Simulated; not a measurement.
# SrN2 (I4/mmm): notebook, part 2 of 2

Earlier steps stand in the parts before.

## Step 5: Single point, HSE06 form with a typed share of exact exchange

The input, input.yaml:

```yaml
crystal:
  lattice:
    - [-1.9055202593, 1.9055202593, 3.1450337593]
    - [1.9055202593, -1.9055202593, 3.1450337593]
    - [1.9055202593, 1.9055202593, -3.1450337593]
  atoms:
    - { symbol: Sr, position: [0.0, 0.0, 0.0] }
    - { symbol: "N", position: [0.40070786, 0.40070786, 0.0] }
    - { symbol: "N", position: [0.59929214, 0.59929214, 0.0] }
hamiltonian:
  xc: { exchange: pbe, correlation: pbe, exx: { coeff: 0.4, omega: 0.2 } }
  pseudopotentials: { kind: paw }
kpoints:
  mp_grid: { grid: [5, 5, 5] }
scf:
  occupations: { method: fermi_dirac, width: 0.05 }
output:
  forces: true
  stress: true
  eigenvalues: true
```

Started as:

```console
> dft run input.yaml --threads 2 --pin off --max-ram 5632MiB --backend cpu --events-out ev --progress --plain --runs-dir out
```

It took 18 s on 2 threads of Intel Xeon Platinum 8223CL at 3.00GHz (Skylake/Cascade Lake), shared host; peak memory 0.85 GiB.

It converged, with:

| Item | Value |
| --- | --- |
| Free energy | -4316.4708 eV |
| Pressure | -4.1 GPa |
| Largest force | 1.993 eV/Å |
| Band gap on the k mesh | none (metal or under the smearing width) |

Forces in eV/Å, atoms in the order of the input:
```
Sr   0.000  0.000  0.000
N    0.000  0.000  1.993
N    0.000  0.000 -1.993
```

Stress tensor (GPa, compression positive):
```
 -0.43   0.00   0.00
  0.00  -0.43   0.00
  0.00   0.00 -11.44
```

Levels at points of the mesh, in eV from the Fermi level:
```tsv
k point	band 6	band 7	band 8	band 9	band 10	band 11	band 12	band 13	band 14
(0.00, 0.00, 0.00)	-13.00	-9.81	-7.96	-7.96	-1.32	-1.32	3.15	3.28	6.00
```

Caveat: the k mesh is coarse (spacing up to 0.47 Å⁻¹), so the values aren't converged, least of all with exact exchange; the PAW data sets come from PBE, with cores solved anew for the run's functional, which leaves a small shift of forces and pressure; forces of over 1 eV/Å show positions far from the minimum, so gaps and moduli don't describe the material at rest; the thresholds are loose for stress.

## Step 6: Single point, HSE06 form with a typed share of exact exchange

input.yaml: that of step 5 with these lines changed.

```diff
@@ -10,3 +10,3 @@
 hamiltonian:
-  xc: { exchange: pbe, correlation: pbe, exx: { coeff: 0.4, omega: 0.2 } }
+  xc: { exchange: pbe, correlation: pbe, exx: { coeff: 0.5, omega: 0.2 } }
   pseudopotentials: { kind: paw }
```

Potentials or basis: built-in PAW.

Started as:

```console
> dft run input.yaml --threads 2 --pin off --max-ram 5632MiB --backend cpu --events-out ev --progress --plain --runs-dir out
```

Standard output:

```text
Warning: output.stress: scf.convergence.dr2_threshold = 1e-7 eV (the SCF's general default) is looser than the 3e-10 eV advised for a printed stress (1e-10 eV for each atom of the cell: 3). What an SCF threshold leaves in a stress goes as its square root, and in the free energy as the threshold itself, and one threshold admits the most on a small cell: of the crystals measured, under no hybrid functional and no lock of the moments, on runs that ended without the residual-converged pass, on stresses that held no estimate of that error, the worst erred by over 100 MPa in a component at 1e-7 eV an atom and by under 5 at 1e-10. Set scf.convergence.dr2_threshold to 3e-10 eV or tighter. The threshold is an SCF's pass mark: one that does not reach it within its budget of iterations ends unconverged, or closes short of it on a stop that the run arms, and scf.convergence.dr2_threshold's page says what that costs each kind of run
Warning: output.stress: scf.exx.energy_threshold = 1e-6 eV is looser than the 3e-8 eV advised for a stress under a hybrid functional (1e-8 eV for each atom of the cell: 3). Every SCF of the exchange loop can meet its threshold on dr2 while the loop round them stops early: no threshold on dr2 bounds what that leaves in the stress. Set scf.exx.energy_threshold to 3e-8 eV or tighter. The threshold is the loop's pass mark: a loop that does not reach it within its budget of cycles ends unconverged, and scf.exx.energy_threshold's page has the law
Warning: RAYON_NUM_THREADS=2 ignored (pool sized by the plan → 2); use --threads N
Engine: dft, x86_64-unknown-linux-gnu
Pseudopotentials: kind: paw
Pseudopotential: Sr, paw, valence charge 10, recommended cutoff 420 eV (normal), Sr.paw
Pseudopotential: N, paw, valence charge 5, recommended cutoff 420 eV (normal), N.paw
Functional definition: unnamed
  parameter a_1 = 0.5
  parameter omega_1 = 0.2/angstrom
  exchange = pbe_x + (-a_1)*pbe_x_sr(omega_1) + a_1*exact_x_sr(omega_1)
  correlation = pbe_c
Crystal: 3 atoms, lattice volume = 45.679 Å³
Basis set: ecut = 420 eV, 895 PW (Γ), exchange–correlation on 60×60×60 points (8 copies of the dense FFT grid, shifted against one another)
Bands: 14, of which v1, the nominal top of the filled ones, is band 10 counted from 1 (9 counted from 0)
Symmetry: 16 space group operations
Space group: I4/mmm (ITA 139), of the structure as read, at distance tolerance 3.6e-5 Å
[... 75 lines left out ...]
  E_hartree    = 264.204188
  E_xc         = -175.765214
  E_vxc        = -185.975114  (∫ρ·V_xc dr)
  E_exx        = -99.166983  (= α·E_x^exact, valence–valence)
  E_paw        = -2969.403621  (= ΣΔE_a)
  E_vpaw       = -71.454613  (= ΣTr[D̂ρ^β])
  E_aug_tail   = 0.000189  (compensation charges beyond the density's cutoff)
  E_ewald      = -1108.676732
  E_core_change = -0.836750  (= ΣΔE_core)
  E_smearing   = -0.007047  (= −TS)
  E_closure    = 0.000001  (closes the sum)
  Σ components = -4317.215121   (vs F -4317.215121, Δ=-9.09e-13)
--- Forces (eV/Å), atoms counted from 1 ---
  atom   1  Sr     0.00000000     0.00000000     0.00000000
  atom   2  N      0.00000000     0.00000000     2.51730935
  atom   3  N      0.00000000    -0.00000000    -2.51730935
  max |Σ_I F_I| component: 1.33e-15 eV/Å
--- Stress (GPa, compression-positive) ---
       -0.928901       0.000000       0.000000
        0.000000      -0.928901       0.000000
        0.000000      -0.000000     -14.359635
  P = ⅓ Tr σ = -5.4058 GPa (-54.058 kbar)
--- Band table (eV; the first three rows and the last of 18) ---
  k-point 0: bands = ["-31.4947", "-17.6174", "-10.9643", "-10.9643", "-10.8732", "-4.2070", "-0.8640", "1.1249", "1.1249", "8.1364", "8.1364", "12.9264", "13.0215", "15.8383"]
  k-point 1: bands = ["-31.4596", "-17.6921", "-11.0877", "-10.9796", "-10.8746", "-4.2673", "-0.7199", "0.4210", "1.0515", "7.2075", "9.5997", "14.3489", "14.5262", "17.2176"]
  k-point 2: bands = ["-31.4060", "-17.6134", "-11.4197", "-11.2884", "-11.1619", "-4.2240", "0.0129", "0.3935", "1.0353", "6.0633", "11.0742", "15.9208", "17.2959", "17.5073"]
  k-point 17: bands = ["-31.4273", "-17.6224", "-11.7151", "-11.0694", "-11.0692", "-4.3455", "0.3875", "0.6102", "0.7815", "10.8318", "11.3939", "12.0100", "15.6424", "16.1661"]
```

Wall time 18 s (2 threads of Intel Xeon Platinum 8223CL at 3.00GHz (Skylake/Cascade Lake), shared host); peak memory 0.85 GiB.

What came out:

| Item | Value |
| --- | --- |
| Free energy | -4317.2151 eV |
| Pressure | -5.4 GPa |
| Largest force | 2.517 eV/Å |
| Band gap on the k mesh | none (metal or under the smearing width) |

Forces on the atoms (eV/Å):
```
Sr   0.000  0.000  0.000
N    0.000  0.000  2.517
N    0.000  0.000 -2.517
```

Caveat: the k mesh is coarse (spacing up to 0.47 Å⁻¹), so the values aren't converged, least of all with exact exchange; the PAW data sets come from PBE, with cores solved anew for the run's functional, which leaves a small shift of forces and pressure; forces of over 1 eV/Å show positions far from the minimum, so gaps and moduli don't describe the material at rest; the thresholds are loose for stress.

## Step 7: Summary

| share of exact exchange | gap on the mesh (eV) | pressure (GPa) | largest force (eV/Å) |
| --- | --- | --- | --- |
| 0.2 | none | -1.5 | 0.94 |
| 0.25 | none | -2.1 | 1.20 |
| 0.3 | none | -2.8 | 1.47 |
| 0.4 | none | -4.1 | 1.99 |
| 0.5 | none | -5.4 | 2.52 |

Alike in all rows: task single point; level HSE06 form with a typed share of exact exchange; potentials or basis built-in PAW; no spin polarisation; cell as given; k mesh 5 × 5 × 5; cutoff (eV) 420; smearing fermi-dirac 0.05 eV; the mesh is coarse, so values aren't converged.

Caveats: all runs use coarse meshes; the PAW data sets come from PBE, with cores solved anew for the run's functional, which leaves a small shift of forces and pressure; the thresholds are loose for stress; forces of over 1 eV/Å show positions far from the minimum, so gaps and moduli don't describe the material at rest (some runs).

Absolute energies hang on the potentials; compare differences alone.
